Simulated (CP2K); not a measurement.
# ZnGeAs2 (I-42d) in CP2K: notebook, part 2 of 2

CP2K 2026.2.

### Step 3. Band structure, LDA

zngeas2_bands.inp

```
&GLOBAL
  PROJECT zngeas2_bands
  RUN_TYPE ENERGY_FORCE
  PRINT_LEVEL LOW
&END GLOBAL
&FORCE_EVAL
  METHOD QS
  STRESS_TENSOR ANALYTICAL
  &DFT
    BASIS_SET_FILE_NAME BASIS_MOLOPT_UZH
    POTENTIAL_FILE_NAME GTH_POTENTIALS
    &MGRID
      CUTOFF 450
      REL_CUTOFF 60
      NGRIDS 5
    &END MGRID
    &QS
      METHOD GPW
      EPS_DEFAULT 1.0E-9
    &END QS
    &KPOINTS
      SCHEME MONKHORST-PACK 7 7 7
      GAMMA_CENTERED T
      SYMMETRY T
      SYMMETRY_BACKEND SPGLIB
    &END KPOINTS
    &SCF
      SCF_GUESS ATOMIC
      EPS_SCF 1.0E-6
      MAX_SCF 100
      ADDED_MOS 22
      CHOLESKY OFF
      EPS_EIGVAL 1.0E-7
      &DIAGONALIZATION ON
        ALGORITHM STANDARD
      &END DIAGONALIZATION
      &MIXING ON
        METHOD BROYDEN_MIXING
        ALPHA 0.4
        BETA 1.5
        NBUFFER 8
      &END MIXING
      &SMEAR ON
        METHOD FERMI_DIRAC
        ELECTRONIC_TEMPERATURE [K] 116.045
      &END SMEAR
    &END SCF
    &XC
      &XC_FUNCTIONAL
        &LDA_X
        &END LDA_X
        &LDA_C_PW
        &END LDA_C_PW
      &END XC_FUNCTIONAL
    &END XC
    &PRINT
      &KPOINTS ON
      &END KPOINTS
      &MULLIKEN ON
      &END MULLIKEN
      &MO ON
        ENERGIES T
        OCCUPATION_NUMBERS T
        &EACH
          QS_SCF 0
        &END EACH
        ADD_LAST NUMERIC
      &END MO
      &LOWDIN ON
      &END LOWDIN
      &HIRSHFELD ON
        SHAPE_FUNCTION DENSITY
      &END HIRSHFELD
      &BAND_STRUCTURE
        FILE_NAME bands.bs
        ADDED_MOS 4
        &KPOINT_SET
          UNITS B_VECTOR
          NPOINTS 8
          SPECIAL_POINT GAMMA 0.00000000 0.00000000 0.00000000
          SPECIAL_POINT X 0.50000000 -0.50000000 0.00000000
          SPECIAL_POINT Y 0.50000000 -0.50000000 0.12929639
          SPECIAL_POINT S 0.31464819 -0.31464819 0.31464819
          SPECIAL_POINT GAMMA 0.00000000 0.00000000 0.00000000
          SPECIAL_POINT Z 0.50000000 0.50000000 -0.50000000
          SPECIAL_POINT S1 0.68535181 0.31464819 -0.31464819
          SPECIAL_POINT N 0.50000000 0.00000000 0.00000000
          SPECIAL_POINT P 0.75000000 -0.25000000 -0.25000000
          SPECIAL_POINT Y1 0.87070361 0.12929639 -0.50000000
          SPECIAL_POINT Z 0.50000000 0.50000000 -0.50000000
        &END KPOINT_SET
        &KPOINT_SET
          UNITS B_VECTOR
          NPOINTS 8
          SPECIAL_POINT X 0.50000000 -0.50000000 0.00000000
          SPECIAL_POINT P 0.75000000 -0.25000000 -0.25000000
        &END KPOINT_SET
      &END BAND_STRUCTURE
    &END PRINT
  &END DFT
  &SUBSYS
    &CELL
      A 6.8669552933 0.0000000000 0.0000000000
      B 2.1852734377 6.5099658219 0.0000000000
      C -4.5261143655 -3.2549829110 4.0092954493
      PERIODIC XYZ
    &END CELL
    &COORD
      SCALED
      As  0.1390000000 0.6250000000 0.0140000000
      As  0.8750000000 0.8610000000 0.4860000000
      As  0.6110000000 0.1250000000 0.9860000000
      As  0.3750000000 0.3890000000 0.5140000000
      Ge  0.2500000000 0.7500000000 0.5000000000
      Ge  0.5000000000 0.5000000000 0.0000000000
      Zn  0.7500000000 0.2500000000 0.5000000000
      Zn  0.0000000000 0.0000000000 0.0000000000
    &END COORD
    &KIND As
      BASIS_SET TZVP-MOLOPT-PBE-GTH-q5
      POTENTIAL GTH-PADE-q5
    &END KIND
    &KIND Ge
      BASIS_SET TZVP-MOLOPT-PBE-GTH-q4
      POTENTIAL GTH-PADE-q4
    &END KIND
    &KIND Zn
      BASIS_SET TZVP-MOLOPT-PBE-GTH-q12
      POTENTIAL GTH-PADE-q12
    &END KIND
    &PRINT
      &ATOMIC_COORDINATES ON
      &END ATOMIC_COORDINATES
      &CELL ON
      &END CELL
    &END PRINT
  &END SUBSYS
  &PRINT
    &FORCES ON
    &END FORCES
    &STRESS_TENSOR ON
    &END STRESS_TENSOR
  &END PRINT
&END FORCE_EVAL
```

Potentials or basis: GTH_POTENTIALS As GTH-PADE-q5, Ge GTH-PADE-q4, Zn GTH-PADE-q12; TZVP-MOLOPT-PBE-GTH basis.

On the command line:

```sh
$ OMP_NUM_THREADS=1 mpirun -n 3 cp2k.psmp -i zngeas2_bands.inp -o zngeas2_bands.out
```

zngeas2_bands.out:

```text

 CP2K| version string:                                       CP2K version 2026.2
 CP2K| Input file name                                         zngeas2_bands.inp

 GLOBAL| Force Environment number                                              1
 GLOBAL| Basis set file name                                    BASIS_MOLOPT_UZH
 GLOBAL| Potential file name                                      GTH_POTENTIALS
 GLOBAL| MM Potential file name                                     MM_POTENTIAL
 GLOBAL| Coordinate file name                                      __STD_INPUT__
 GLOBAL| Method name                                                        CP2K
 GLOBAL| Project name                                              zngeas2_bands
 GLOBAL| Run type                                                   ENERGY_FORCE
 GLOBAL| FFT library                                                       FFTW3
 GLOBAL| Diagonalization library                                       ScaLAPACK
 GLOBAL| Cholesky decomposition library                                ScaLAPACK
 GLOBAL| DGEMM library                                                      BLAS
[... 1027 lines left out ...]
 FORCES|      1 -6.40350721E-03  8.90423746E-03 -1.09676401E-02   1.55106247E-02
 FORCES|      2 -6.40348937E-03  8.90425193E-03  1.09676510E-02   1.55106334E-02
 FORCES|      3  6.40352199E-03 -8.90414677E-03  1.09677211E-02   1.55106360E-02
 FORCES|      4  6.40350831E-03 -8.90412658E-03 -1.09677463E-02   1.55106366E-02
 FORCES|      5  2.99213199E-09  5.82994060E-09 -1.90787076E-09   6.82502982E-09
 FORCES|      6  2.63991331E-09  7.69548279E-09  2.46887696E-09   8.50205569E-09
 FORCES|      7 -1.27930262E-08 -1.17921483E-07  1.78435567E-08   1.19948031E-07
 FORCES|      8 -2.65667741E-08 -1.11634125E-07 -4.07052814E-09   1.14823955E-07
 FORCES| Sum    -8.48442056E-12  1.19860697E-11 -1.61173426E-11
 FORCES| Total atomic force                                       2.18041279E-11

 STRESS| Analytical stress tensor [bar]
 STRESS|                        x                   y                   z
 STRESS|      x       -2.12584607477E+04  -1.15391581555E+03  -3.38847201227E-02
 STRESS|      y       -1.15391581555E+03  -2.04835795587E+04  -2.57585845785E-02
 STRESS|      z       -3.38847201227E-02  -2.57585845785E-02  -1.96543083521E+04
 STRESS| 1/3 Trace                                            -2.04654495528E+04
 STRESS| Determinant                                          -8.53228609112E+12

 STRESS| Eigenvectors and eigenvalues of the analytical stress tensor [bar]
 STRESS|                        1                   2                   3
 STRESS| Eigenvalues  -2.20882431917E+04  -1.96543083538E+04  -1.96537971130E+04
 STRESS|      x           0.811880153888     -0.001304817366     -0.583822672713
 STRESS|      y           0.583824130553      0.001784568021      0.811878192773
 STRESS|      z           0.000017481493      0.999997556381     -0.002210639224
```

bands.bs:

```text
# Set 1: 11 special points, 81 k-points, 52 bands
#  Special point 1          0.00000000     0.00000000     0.00000000  GAMMA
#  Special point 2          0.50000000    -0.50000000     0.00000000  X
#  Special point 3          0.50000000    -0.50000000     0.12929639  Y
#  Special point 4          0.31464819    -0.31464819     0.31464819  S
#  Special point 5          0.00000000     0.00000000     0.00000000  GAMMA
#  Special point 6          0.50000000     0.50000000    -0.50000000  Z
#  Special point 7          0.68535181     0.31464819    -0.31464819  S1
#  Special point 8          0.50000000     0.00000000     0.00000000  N
#  Special point 9          0.75000000    -0.25000000    -0.25000000  P
#  Special point 10         0.87070361     0.12929639    -0.50000000  Y1
#  Special point 11         0.50000000     0.50000000    -0.50000000  Z
#  Point 1      Spin 1:     0.00000000     0.00000000     0.00000000       0.01234568
#   Band    Energy [eV]     Occupation
       1    -9.53735947     2.00000000
       2    -6.92870813     2.00000000
       3    -6.90808271     2.00000000
       4    -6.90808208     2.00000000
       5    -5.63818806     2.00000000
       6    -3.15790486     2.00000000
[... 1448 lines left out ...]
      51    16.80317999     0.00000000
      52    17.20451353     0.00000000
#  Point 28     Spin 1:     0.19665512    -0.19665512     0.19665512       0.01234568
#   Band    Energy [eV]     Occupation
       1    -9.11918013     2.00000000
       2    -7.72848703     2.00000000
       3    -7.31153592     2.00000000
       4    -6.90744687     2.00000000
       5    -4.84646596     2.00000000
       6    -3.54017368     2.00000000
[... 15 lines left out ...]
      22     0.68894634     2.00000000
      23     1.72342558     2.0000
```

Run time: 60 s. Hardware: 3 MPI ranks of Arm Neoverse V1, shared host.

What came out:

- Free energy: -4203.1118 eV
- Pressure: -2.0 GPa
- Largest force: 0.798 eV/Å
- Band gap on the k mesh: 0.18 eV, direct
- Band gap along the path: 0.18 eV, direct
- Mulliken charges: As +0.32; Ge -0.34; Zn -0.30 e
- Hirshfeld charges: As -0.10; Ge +0.06; Zn +0.15 e

Forces on the atoms (eV/Å):
```
As  -0.329  0.458 -0.564
As  -0.329  0.458  0.564
As   0.329 -0.458  0.564
As   0.329 -0.458 -0.564
Ge   0.000  0.000  0.000
Ge   0.000  0.000  0.000
Zn   0.000  0.000  0.000
Zn   0.000  0.000  0.000
```

Stress tensor (GPa, compression positive):
```
-2.13 -0.12  0.00
-0.12 -2.05  0.00
 0.00  0.00 -1.97
```

Levels at the corners of the path, in eV from the valence-band top:
```tsv
point	band 24	band 25	band 26	band 27	band 28	band 29
Γ	-0.08	-0.08	0.00	0.18	1.25	1.59
X	-1.15	-0.69	-0.69	0.70	0.70	2.64
Y	-1.26	-1.08	-1.08	1.15	1.15	3.23
S	-2.02	-1.18	-0.74	1.31	2.24	2.28
Γ	-0.08	-0.08	0.00	0.18	1.25	1.59
Z	-1.94	-1.20	-1.20	1.24	1.24	1.38
S1	-2.02	-1.18	-0.74	1.31	2.24	2.28
N	-1.80	-1.55	-0.89	2.08	2.29	2.69
P	-1.11	-1.06	-1.06	1.56	1.56	2.21
Y1	-1.26	-1.08	-1.08	1.15	1.15	3.23
Z	-1.94	-1.20	-1.20	1.24	1.24	1.38
X	-1.15	-0.69	-0.69	0.70	0.70	2.64
P	-1.11	-1.06	-1.06	1.56	1.56	2.21
```

Caveat: Mulliken charges move with the basis; the basis of atomic orbitals isn't converged, which shifts pressures, moduli and gaps.

### Step 4. Against experiment

Step 2. Against the measured gap of ZnGeAs2, 1.15 eV (300 K; a printed reference work, textbook), the calculated 0.26 eV is off by -0.89 eV. Spin-orbit coupling on As, Ge is left out. The value is that of PBEsol in an atomic basis (POTENTIAL_UZH As GTH-PBE-q5, Ge GTH-PBE-q4, Zn GTH-PBE-q12; TZVP-MOLOPT-PBE-GTH basis), whose error adds to the functional's,, without temperature or zero-point motion. Semilocal functionals fall short of measured gaps as a rule.

Step 3. Against the measured gap of ZnGeAs2, 1.15 eV (300 K; a printed reference work, textbook), the calculated 0.18 eV is off by -0.97 eV. Spin-orbit coupling on As, Ge is left out. The value is that of LDA in an atomic basis (GTH_POTENTIALS As GTH-PADE-q5, Ge GTH-PADE-q4, Zn GTH-PADE-q12; TZVP-MOLOPT-PBE-GTH basis), whose error adds to the functional's,, without temperature or zero-point motion. Semilocal functionals fall short of measured gaps as a rule.
